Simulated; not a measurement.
CsCdCl₃, settings compared

The command:

```bash
dft run input.yaml --threads 1 --pin off --max-ram 2560MiB --backend cpu --events-out ev --progress --plain --runs-dir out
```

input.yaml:

```yaml
crystal:
  lattice:
    - [5.2715068, 0.0, 0.0]
    - [0.0, 5.2715068, 0.0]
    - [0.0, 0.0, 5.2715068]
  atoms:
    - { symbol: Cs, position: [0.0, 0.0, 0.0] }
    - { symbol: Cd, position: [0.5, 0.5, 0.5] }
    - { symbol: Cl, position: [0.0, 0.5, 0.5] }
    - { symbol: Cl, position: [0.5, 0.0, 0.5] }
    - { symbol: Cl, position: [0.5, 0.5, 0.0] }
  symmetry: { tolerance: 0.0003 }
kpoints:
  mp_grid: { grid: [4, 4, 4], shift: [0, 0, 0] }
magnetization:
  spin_polarized: false
scf:
  occupations: { method: fermi_dirac }
hamiltonian:
  pseudopotentials: { kind: paw }
  xc: r2scan
basis:
  ecutwfc: 500
output:
  forces: true
  stress: true
  eigenvalues: true
```

Origin of the cell: a database entry, scaled a little.

The smearing width isn't typed, so it takes its default of 0.1 eV.

Output of this run (shortened):

```
SCF iter   1: F=—  HF=-17213.603686 eV  Δρ=5.00e-3  dr2=2.13e-2  dr2_τ=2.19e-2
SCF iter   2: F=—  HF=-17213.633505 eV  Δρ=2.72e-3  dr2=5.91e-3  dr2_τ=6.39e-4  defer=8
SCF iter   3: F=—  HF=-17213.633700 eV  Δρ=3.82e-4  dr2=1.76e-4  dr2_τ=2.09e-5  defer=8
SCF iter   4: F=—  HF=-17213.633770 eV  Δρ=1.05e-4  dr2=1.64e-5  dr2_τ=1.27e-6  defer=8
SCF iter   5: F=—  HF=-17213.633757 eV  Δρ=3.41e-5  dr2=1.78e-6  dr2_τ=1.15e-7  defer=8
SCF iter   6: F=-17213.633757 eV  HF=-17213.633757 eV  Δρ=4.54e-6  dr2=8.07e-8  dr2_τ=4.05e-9
SCF 1 converged in 6 iterations: F = -17213.633757 eV  dr2 = 8.07e-8
SCF converged after 6 iterations
Free energy (F): -17213.633757 eV
Harris-Foulkes:  -17213.633757 eV  (|F-HF|=1.13e-8)
Internal energy: -17213.633756 eV  (E = F + TS)
E sigma→0 (E₀):  -17213.633757 eV
Entropy (-TS):   -0.000001 eV (-0.000 meV/atom)
Fermi energy:    4.422339 eV
--- Per-component energies (eV) ---
  E_band       = -679.519858
  E_kinetic    = 1130.514870
  E_local      = -5705.777938  (includes V_loc(G=0)·N_el)
  E_nonlocal   = 151.027340
  E_hartree    = 2528.847868
  E_xc         = -643.497245
  E_vxc        = -787.354759  (∫ρ·V_xc dr)
  E_paw        = -11201.200401  (= ΣΔE_a)
  E_vpaw       = -570.418915  (= ΣTr[D̂ρ^β])
  E_aug_tail   = 0.000117  (compensation charges beyond the density's cutoff)
  E_vtau       = 44.780330  (kinetic-family band-sum trace: ∫τ·v_τ [+ j·A + Jᵃ·Aᵃ] dr)
  E_ewald      = -3472.624256
  E_core_change = -0.924112  (= ΣΔE_core)
  E_smearing   = -0.000001  (= −TS)
  Σ components = -17213.633757   (vs F -17213.633757, Δ=0.00e0)
--- Forces (eV/Å), atoms counted from 1 ---
  atom   1  Cs    -0.000000     0.000000    -0.000000
  atom   2  Cd     0.000000     0.000000     0.000000
  atom   3  Cl     0.000000    -0.000000     0.000000
  atom   4  Cl     0.000000    -0.000000     0.000000
  atom   5  Cl     0.000000     0.000000     0.000000
  max |Σ_I F_I| component: 0.0 eV/Å
--- Stress (GPa, compression-positive) ---
       -0.271756       0.000000       0.000000
        0.000000      -0.271756       0.000000
        0.000000       0.000000      -0.271756
  P = ⅓ Tr σ = -0.2718 GPa (-2.718 kbar)
```

The same input was run again with these changes:

1. `scf.initial_density.chi_scale` default → 0.3; `basis.ecutwfc` 500 → "44.1 Ry"; `scf.convergence.dr2_threshold` default → 1.0e-09
2. `scf.eigensolver.kind` default → davidson; `scf.mixing.preconditioner` default → resta; `scf.occupations.method` fermi_dirac → cold; `scf.occupations.width` default → 0.01
3. `scf.algorithm` default → direct_min; `kpoints.mp_grid.grid` [4, 4, 4] → [6, 6, 6]
4. `scf.mixing` default → { algorithm: anderson, beta: 1.0, ndim: 1, preconditioner: none }; `scf.max_iter` default → 75

```
 run          end  SCF iterations  P (GPa)  max force component (eV/Å)  gap on mesh (eV)  moment (μB)  ΔE(σ→0) (meV/atom)
base    converged               6    -0.27                       0.000              2.47            –                   0
   1    converged              10    -0.27                       0.000              2.47            –               -0.70
   2    converged               7    -0.27                       0.000              2.47            –                0.00
   3    converged               5    -0.27                       0.000              2.47            –               -0.01
   4  cut by time              49        –                           –                 –            –                   –
```

Energies are compared only where functional, datasets, charge and starting cell are the same.

The base run took 8.2 s on 1 thread of Intel(R) Xeon(R) Platinum 8375C CPU @ 2.90GHz (Ice Lake), on a shared host, peak memory 0.71 GiB, from the program's own first density.
